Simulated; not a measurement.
## RbBaPO4: ¹⁷O NMR of the central transition

Cell: a Materials Project structure (computed, not necessarily an observed phase), taken as it stands.

Space group Pnma (No. 62); a = 7.9499, b = 5.8059, c = 10.2622 Å.

| site | Wyckoff | site symmetry | x | y | z |
| --- | --- | --- | --- | --- | --- |
| Rb | 4c | .m. | 0.1563 | 0.7500 | 0.5843 |
| Ba | 4c | .m. | 0.5008 | 0.2500 | 0.6917 |
| P | 4c | .m. | 0.7703 | 0.2500 | 0.0858 |
| O13 | 8d | 1 | 0.2910 | 0.9711 | 0.8415 |
| O21 | 4c | .m. | 0.9667 | 0.2500 | 0.0815 |
| O25 | 4c | .m. | 0.8003 | 0.7500 | 0.4431 |

One atom of each set is listed.

Method: Kohn–Sham DFT, r2SCAN, plane waves and PAW, scalar-relativistic, 500 eV cutoff, Γ-centred 3×4×2 k-points, Fermi–Dirac smearing 0.02 eV.

¹⁷O has I = 5/2 and Q = -25.58 mb (Pyykkö 2018); at 11.7 T its Larmor frequency is ν₀ = 67.6 MHz. Only the quadrupole interaction is simulated: positions count from each site's isotropic chemical shift, and J coupling is left out, as are shift anisotropy and dipolar coupling, which fast spinning averages.

Question: Give C_Q, η, the quadrupolar product P_Q = |C_Q|(1 + η²/3)^½, the second-order isotropic shift and the breadth of the pattern (fast magic-angle spinning) for each O site.

Answer: 

```csv
site,first shell,C_Q (MHz),η,P_Q (MHz),δ_QIS (ppm),breadth (kHz)
O13,"1 P at 1.56 Å; also 2 Ba at 2.79–2.84 Å, 3 Rb at 3.00–3.26 Å",-5.21,0.10,5.22,-35.8,5.33
O21,"1 P at 1.56 Å; also 3 Ba at 2.82–3.13 Å, 1 Rb at 3.00 Å",-4.92,0.01,4.92,-31.8,4.62
O25,"1 P at 1.57 Å; also 2 Ba at 2.76–3.03 Å, 3 Rb at 2.94–3.18 Å",-5.38,0.11,5.39,-38.2,5.71
```

δ_QIS = −(ν_Q²/30ν₀²)[I(I+1) − 3/4](1 + η²/3) × 10⁶ ppm with ν_Q = 3|C_Q|/[2I(2I−1)]; it falls as 1/B₀² in ppm, and the breadth as 1/B₀ in kHz.

At O13, O21 and O25 V_zz points along its bond to P (within 2°) in each case.

The largest force is 0.5 eV/Å, so the atoms aren't at the calculated equilibrium and relaxing them would move these values.

Cost: the run behind this (28 atoms in its input) needed 2.8 min of wall time on one thread of Arm Neoverse V1. Command: `dft run input.yaml --threads 1 --pin off --max-ram 2560MiB --backend cpu --events-out ev --progress --plain --runs-dir out`. The host was shared with other jobs. The program was a development build.
